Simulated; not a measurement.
**Varying the input for K$_{2}$PdC$_{2}$**

All trials start from this input:

```yaml
crystal:
  lattice:
    - [5.1181840614, 0.0, 0.0]
    - [-2.5590920307, 4.4324774185, 0.0]
    - [0.0, 0.0, 5.25813718]
  atoms:
    - { symbol: K, position: [0.66666667, 0.33333333, 0.72019821] }
    - { symbol: K, position: [0.33333333, 0.66666667, 0.27980179] }
    - { symbol: Pd, position: [0.0, 0.0, 0.0] }
    - { symbol: C, position: [0.0, 0.0, 0.62019678] }
    - { symbol: C, position: [0.0, 0.0, 0.37980322] }
basis:
  ecutwfc: 420
kpoints:
  mp_grid: { grid: [3, 3, 4] }
hamiltonian:
  xc: pbe
scf:
  occupations: { method: gaussian, width: 0.1 }
output:
  forces: true
  stress: true
  eigenvalues: true
```

Command:

```bash
dft run input.yaml --threads 1 --pin off --max-ram 1331MiB --backend cpu --events-out ev --progress --plain --runs-dir out
```

The run converges in 6 SCF iterations on 10 irreducible k-points: pressure 1.18 GPa, largest force 0.205 eV/Å, gap on the sampled k-points 1.74 eV.

These settings were drawn at random to show what each does; none of the numbers is a converged property of the crystal. Each trial's input is given as a difference from the reference's; energies are extrapolated to zero smearing where there is one, and pressure is positive in compression. Charged cells sit in a uniform background, and their pressures hang on that convention.

**Question.** Trial 1:

```diff
 basis:
-  ecutwfc: 420
+  ecutwfc: 500
+  ecutrho_ratio: 2
 hamiltonian:
-  xc: pbe
+  xc: r2scan
 scf:
+  max_iter: 73
```

What happens?

**Answer.** The run converges in 7 SCF iterations on 10 irreducible k-points: pressure 0.04 GPa, largest force 0.285 eV/Å, gap on the sampled k-points 1.88 eV. It warns that the density cutoff lies under the recommended one.

**Question.** Trial 2:

```diff
+total_charge: -2
 hamiltonian:
-  xc: pbe
+  xc: lda
```

How does this run end?

**Answer.** The run converges in 12 SCF iterations on 10 irreducible k-points: pressure -8.96 GPa (with the neutralising background of the charged cell), largest force 0.741 eV/Å, no gap.

**Question.** Trial 3:

```diff
 basis:
-  ecutwfc: 420
+  ecutwfc: 340
 kpoints:
-  mp_grid: { grid: [3, 3, 4] }
+  mp_grid: { grid: [1, 3, 2] }
+  band_path: { path: [[0, 0, 0], [0.5, 0, 0], [0.5, 0.5, 0.5]], npoints: 8 }
 hamiltonian:
-  xc: pbe
+  xc: revpbe
+  dispersion: none
 scf:
-  occupations: { method: gaussian, width: 0.1 }
+  occupations: { method: fixed }
 output:
-  forces: true
-  stress: true
+  forces: false
+  stress: false
```

What does the program give?

**Answer.** The run converges in 7 SCF iterations on 4 irreducible k-points: gap on the sampled k-points 1.77 eV. It warns that the cutoff lies under the recommended one, 420 eV for these potentials; that the mesh lowers the symmetry.

**Question.** Trial 4:

```diff
+total_charge: 0.25
 basis:
-  ecutwfc: 420
+  ecutwfc: "10 Ha"
 kpoints:
-  mp_grid: { grid: [3, 3, 4] }
+  mp_grid: { grid: [2.5, 2, 2] }
 scf:
+  max_iter: 53
```

How does this run end?

**Answer.** The program refuses the input:

```text
Error: YAML parse error: error: line 16 column 21: invalid u32
```

Next try, with these keys changed back:

```diff
 kpoints:
-  mp_grid: { grid: [2.5, 2, 2] }
+  mp_grid: { grid: [3, 3, 4] }
```

The run converges in 9 SCF iterations on 10 irreducible k-points: pressure 2.30 GPa (with the neutralising background of the charged cell), largest force 1.061 eV/Å, no gap. It warns that the cutoff lies under the recommended one, 420 eV for these potentials.

**Question.** Trial 5:

```diff
 basis:
-  ecutwfc: 420
+  ecutwfc: "17 Ha"
+  ecutrho_ratio: 6
 scf:
+  max_iter: 80
+  convergence: { dr2_threshold: "1e-8 eV" }
```

What does the program give?

**Answer.** The run converges in 7 SCF iterations on 10 irreducible k-points: energy 1.25 meV per atom below the reference, pressure 1.18 GPa, largest force 0.202 eV/Å, gap on the sampled k-points 1.74 eV. It warns that the SCF threshold is loose for the stress.

**Question.** Trial 6:

```diff
 kpoints:
-  mp_grid: { grid: [3, 3, 4] }
+  mp_grid: { kspacing: 0.36 }
```

What does the program give?

**Answer.** The run converges in 6 SCF iterations on 13 irreducible k-points: energy 0.74 meV per atom above the reference, pressure 1.19 GPa, largest force 0.215 eV/Å, gap on the sampled k-points 1.41 eV.

**Question.** Trial 7:

```diff
 hamiltonian:
-  xc: pbe
+  xc: lda
```

What happens?

**Answer.** The run converges in 7 SCF iterations on 10 irreducible k-points: pressure -2.57 GPa, largest force 0.251 eV/Å, gap on the sampled k-points 1.67 eV.

**Question.** Trial 8:

```diff
 basis:
+  ecutrho_ratio: 4
 scf:
-  occupations: { method: gaussian, width: 0.1 }
+  occupations: { method: gaussian, width: 0.67 }
```

What happens?

**Answer.** The run converges in 6 SCF iterations on 10 irreducible k-points: energy 2.88 meV per atom above the reference, pressure 1.19 GPa, largest force 0.272 eV/Å.

Wall-clock times with 5 atoms in the input, where recorded: revPBE single point, 2.6 s; PBE single point (5 runs), 2.6 to 5.2 s each; LDA single point (2 runs), 4.1 to 6.7 s each; r2SCAN single point, 12 s. They ran on one thread (processor not recorded). The times give a sense of scale, and aren't a controlled comparison. The program was a development build.
